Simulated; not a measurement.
How far is PAW off for CoBr₂?

```xyz
3
Lattice="3.7280 0.0000 0.0000 -1.8640 3.2285 0.0000 0.0000 0.0000 6.1690" Properties=species:S:1:pos:R:3 pbc="T T T"
Co    0.0000    0.0000    0.0000
Br    0.0000    2.1524    1.5422
Br    1.8640    1.0762    4.6267
```

Atom numbers follow the list: Co1, Br2, Br3.

The cell is COD entry 9016149, as deposited and not checked against the literature; nothing was relaxed. Its inner coordinates are ideal values, not refined ones.

Other magnetic orders may lie lower; this is the state that the run reached.

Methods: DFT, PBE, PAW with the program's default frozen-core files, scalar-relativistic; DFT, PBE, all-electron PAW with datasets made for the crystal, scalar-relativistic; DFT, PBE, all-electron LAPW, scalar-relativistic.

For PAW: a Γ-centred 10×10×6 k mesh, Fermi–Dirac smearing of 0.08 eV, cutoff 420 eV, spin-polarised from start moments Co1 2 μB. The crystal-made all-electron datasets (AE datasets) take a cutoff of 220 eV at this cell. LAPW targets a basis error of 1 meV/atom. The runs share mesh, smearing and spin set-up. Plane-wave (PAW) pressures include the program's estimate of the Pulay term.

Stress and pressure are positive in compression.

Levels count from the top of the valence band.

```csv
quantity,PAW,AE datasets,LAPW
pressure (GPa),-1.89,-1.82,-1.82
stress xx (GPa),-1.38,-1.29,-1.28
stress zz (GPa),-2.91,-2.90,-2.90
"force on Br2, z (eV/Å)",-0.802,-0.802,-0.802
band gap (eV),0.253,0.340,0.341
moment of the cell (μB),2.998,2.998,2.998
highest filled spin-up level at K (eV),-1.150,-1.115,-1.115
lowest empty spin-up level at K (eV),4.241,4.279,4.279
highest filled spin-up level at H (eV),-0.505,-0.473,-0.473
lowest empty spin-up level at H (eV),5.174,5.213,5.213
highest filled spin-up level at A (eV),-0.137,-0.107,-0.107
lowest empty spin-up level at A (eV),4.690,4.730,4.730
```

PAW's pressure differs from the LAPW value by -0.07 GPa.

Timing: 3 timed runs behind this (inputs of 3 atoms) needed 59 s to 2.7 min of wall time each, on one thread (processor not recorded). The program was a development build.
